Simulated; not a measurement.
Single points with r2SCAN, PAW, spin-restricted, at the geometries given.

Question: Rank them by formation energy per atom at these unrelaxed geometries, against the elements' usual phases, most negative first.
A.
K2PtBr6 (500 eV, 5×5×5 mesh on the cell that ran, as a rule the primitive one, fermi-dirac 0.1 eV)
```
Pt K Br
1.0
     0.00000    5.16806    5.16806
     5.16806    0.00000    5.16806
     5.16806    5.16806    0.00000
Pt K Br
1 2 6
Direct
  0.00000 0.00000 0.00000
  0.25000 0.25000 0.25000
  0.75000 0.75000 0.75000
  0.76000 0.24000 0.24000
  0.24000 0.76000 0.24000
  0.24000 0.76000 0.76000
  0.76000 0.24000 0.76000
  0.24000 0.24000 0.76000
  0.76000 0.76000 0.24000
```
B.
In2HgSe4 (500 eV, 5×5×5 mesh on the cell that ran, as a rule the primitive one, fermi-dirac 0.1 eV)
Space group I-4 (No. 82). a = 5.951 Å, b = 5.951 Å, c = 11.901 Å, α = 90.00°, β = 90.00°, γ = 90.00°
| atom | site | symmetry | x | y | z |
| --- | --- | --- | --- | --- | --- |
| In | 2d | -4.. | 0.5000 | 0.0000 | 0.2500 |
| Hg | 2a | -4.. | 0.0000 | 0.0000 | 0.0000 |
| Se | 8g | 1 | 0.2300 | 0.7300 | 0.3650 |
| In | 2b | -4.. | 0.5000 | 0.5000 | 0.0000 |
C.
NaAg2 (500 eV, 8×8×8 mesh on the cell that ran, as a rule the primitive one, fermi-dirac 0.1 eV)
Space group Fd-3m:1 (No. 227). a = 7.884 Å, b = 7.884 Å, c = 7.884 Å, α = 90.00°, β = 90.00°, γ = 90.00°
| atom | site | symmetry | x | y | z |
| --- | --- | --- | --- | --- | --- |
| Ag | 16c | .-3m | 0.1250 | 0.1250 | 0.1250 |
| Na | 8b | -43m | 0.7500 | 0.7500 | 0.7500 |

Answer: A (-1.16 eV), B (-0.59 eV), C (-0.07 eV).

Origins: K2PtBr6, a database entry at a rescaled volume; NaAg2, a known structure type with other elements, at an estimated volume; In2HgSe4, a known structure type with other elements, at an estimated volume. Caveats for one or more cells: no spin-orbit coupling, which can shift this gap by tenths of an eV.

Time and hardware: 3 timed runs behind this (inputs of 6 to 9 atoms) took 55 s to 3.6 min of wall time each, on one thread (processor not recorded). The program was a development build.
